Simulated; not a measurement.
# LiFePO4 — quadrupolar parameters

The cell is a COD entry whose atoms were relaxed with PBE, the cell held.

Space group Pnma (No. 62); a = 10.0860, b = 5.9390, c = 4.7870 Å.

| site | Wyckoff | site symmetry | x | y | z |
| --- | --- | --- | --- | --- | --- |
| Li | 4a | -1 | 0.0000 | 0.0000 | 0.0000 |
| Fe | 4c | .m. | 0.2794 | 0.7500 | 0.0281 |
| P | 4c | .m. | 0.0931 | 0.7500 | 0.5836 |
| O13 | 4c | .m. | 0.0922 | 0.7500 | 0.2629 |
| O17 | 4c | .m. | 0.4523 | 0.7500 | 0.7843 |
| O21 | 8d | 1 | 0.1669 | 0.9571 | 0.7161 |

One atom of each set is listed.

Computed with an electronic-structure code: DFT, PBE, plane waves and PAW, scalar-relativistic, collinear spin, 420 eV cutoff, Γ-centred 4×6×7 k-points, Fermi–Dirac smearing 0.05 eV. Start moments as typed (μB): 4 on each Fe, none on the rest.

V_zz is the principal component of the electric field gradient with the largest magnitude, η = (V_xx − V_yy)/V_zz and C_Q = eQV_zz/h.

6Li: I = 1, Q = -0.8080 mb; O-17: I = 5/2, Q = -25.58 mb. Quadrupole moments are those of Pyykkö's year-2017 table.

Question: Give the quadrupolar parameters of the distinct sites.

Answer: 

```tsv
site	atoms	first shell	V_zz (10²¹ V/m²)	η	C_Q (MHz)
Li	4	6 O at 2.07–2.18 Å	-0.087	0.85	0.002
Fe	4	6 O at 2.03–2.24 Å	14.44	0.34	–
P	4	4 O at 1.54–1.57 Å	-1.61	0.58	–
O13	4	1 P at 1.54 Å, 2 Li at 2.16 Å, 1 Fe at 2.20 Å; also 1 Fe at 3.31 Å	8.87	0.27	-5.49
O17	4	1 P at 1.55 Å, 2 Li at 2.07 Å, 1 Fe at 2.10 Å	8.26	0.36	-5.11
O21	8	1 P at 1.57 Å, 2 Fe at 2.03–2.24 Å, 1 Li at 2.18 Å	8.11	0.55	-5.02
```

At O13, O17 and O21 V_zz points along its shortest bond, to P (within 5°) in each case.

Fe, P have no stable isotope with a ground-state quadrupole moment in the table, so no C_Q is given.

At this cell the principal stresses reach 5 GPa in size with PBE, which can matter for small gradients. Runs of this kind can end above the lowest electronic state. With a gap of 0.4 eV under a smearing of 0.05 eV the band edges are partly filled, so small gradients can hang on the smearing and the k-mesh. With these PAW files V_zz is typically within 2 to 3 % of all-electron values, but misses above 10 % occur on Fe, Li. The database positions were far from equilibrium, so the relaxed structure may not be the compound's real one. Measured LiFePO4 orders antiferromagnetically, but in this run all moments are parallel, as the start or the cell imposes: fields and spin densities carried over to other atoms belong to this order alone, and gaps, moments and gradients can differ too.

Timing: a run of the calculation behind this (28 atoms in its input) took 14 min of wall time on 4 threads of Arm Neoverse V2, with a peak memory of 3.2 GiB. The command was `dft run input.yaml --threads 4 --pin off --max-ram 10240MiB --backend cpu --events-out ev --progress --plain --runs-dir out`. The host was shared with other jobs. The program was a development build.
